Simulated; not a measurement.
CuCl under changes of volume

One of the cells (21.250 Å³/atom); the others are scaled copies at fixed shape and fractional positions:

```
Cu Cl
1.0
     3.91000    0.00000    0.00000
    -1.95500    3.38616    0.00000
     0.00000    0.00000    6.42000
Cu Cl
2 2
Direct
  0.66667 0.33333 0.50000
  0.33333 0.66667 0.00000
  0.66667 0.33333 0.88500
  0.33333 0.66667 0.38500
```

* Program: an electronic-structure code
* Functional: PBEsol
* Potentials or basis: all-electron LAPW, scalar-relativistic
* Cutoff: 256 eV (chosen from the basis error)
* Basis error allowed: 0.002 eV/atom
* k mesh: 8 × 8 × 4
* Occupations: fermi-dirac, width 0.05 eV
* Spin: no spin polarisation

| volume (Å³/atom) | energy over the lowest point (meV/atom) | pressure (GPa) | gap on the mesh (eV) | largest force (eV/Å) |
| --- | --- | --- | --- | --- |
| 19.975 | 0.00 | -3.7 | 0.44 | 0.079 |
| 20.400 | 10.98 | -4.5 | 0.40 | 0.059 |
| 20.825 | 24.02 | -5.3 | 0.37 | 0.041 |
| 21.250 | ? | ? | ? | ? |
| 21.675 | 55.19 | -6.4 | 0.31 | 0.009 |
| 22.100 | 72.85 | -6.9 | 0.29 | 0.004 |
| 22.525 | 91.65 | -7.3 | 0.27 | 0.017 |

Task: What does the run at 21.250 Å³/atom give?

Result: Energy over the lowest point 38.84 meV/atom; pressure -5.9 GPa; gap on the mesh 0.34 eV; largest force 0.025 eV/Å.

Worked out: A Birch-Murnaghan fit of order 3 (a polynomial in V^(-2/3)) to the other rows has no minimum within the range. It gives 38.84 meV/atom at 21.250 Å³/atom, against the run's 38.84, and -dE/dV = -5.9 GPa, against -5.9. A straight line through the other rows of the gap, of slope -1.41 eV per unit of ln V (its deformation potential), gives 0.35 eV, against the run's 0.34.

Energies are extrapolated to zero smearing.

Run times: 7 timed runs behind this (PBEsol single point; inputs of 4 atoms) took 20 s of wall time each, on 2 threads of Arm Neoverse V2. Launch command: `dft run input.yaml --threads 2 --pin off --max-ram 6144MiB --backend cpu --events-out ev --progress --plain --runs-dir out`. The hosts were shared with other jobs. The program was a development build.
